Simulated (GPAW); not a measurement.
The system is ZrSeS.

```
CELL_PARAMETERS angstrom
3.75002 0.00000 0.00000
-1.87501 3.24762 0.00000
0.00000 0.00000 6.23482
ATOMIC_POSITIONS crystal
Zr 0.00000 0.00000 0.01251
Se 0.66667 0.33333 0.75338
S 0.33333 0.66667 0.23411
```

The cell comes from a database or a generator and needn't be the stable form of this composition.

Base run:

* Program: GPAW 26.7.0
* Functional: PBEsol
* Potentials or basis: PAW data sets generated in the run's folder for this functional
* Cutoff: 600 eV
* Basis: pw
* k mesh: 7 × 7 × 4
* Occupations: fermi-dirac, width 0.05 eV
* Spin: no spin polarisation
* Hubbard terms: Zr d U = 1 eV

Its results: band gap on the k mesh 0.80 eV, indirect (least direct gap 1.40 eV); pressure -1.8 GPa; largest force 0.093 eV/Å.

Task: After a change of settings the same cell gave: band gap on the k mesh 1.59 eV, indirect (least direct gap 2.45 eV); pressure 2.6 GPa; largest force 0.478 eV/Å. Which change was it?
A. hubbard terms from Zr d U = 1 eV to Zr d U = 6 eV
B. hubbard terms from Zr d U = 1 eV to Zr d U = 2 eV
C. hubbard terms from Zr d U = 1 eV to none

Result: A.

Caveats: this functional lacks dispersion, which binds the layers, so the pressure and a relaxed spacing across them are unreliable.

Wall-clock times with 3 atoms in the input: PBEsol band structure, 2 min; PBEsol+U band structure (6 runs), 2 to 2.2 min each. They ran on one thread of Arm Neoverse V1. The times give a sense of scale, and aren't a controlled comparison. The hosts were shared with other jobs, which can slow a run.
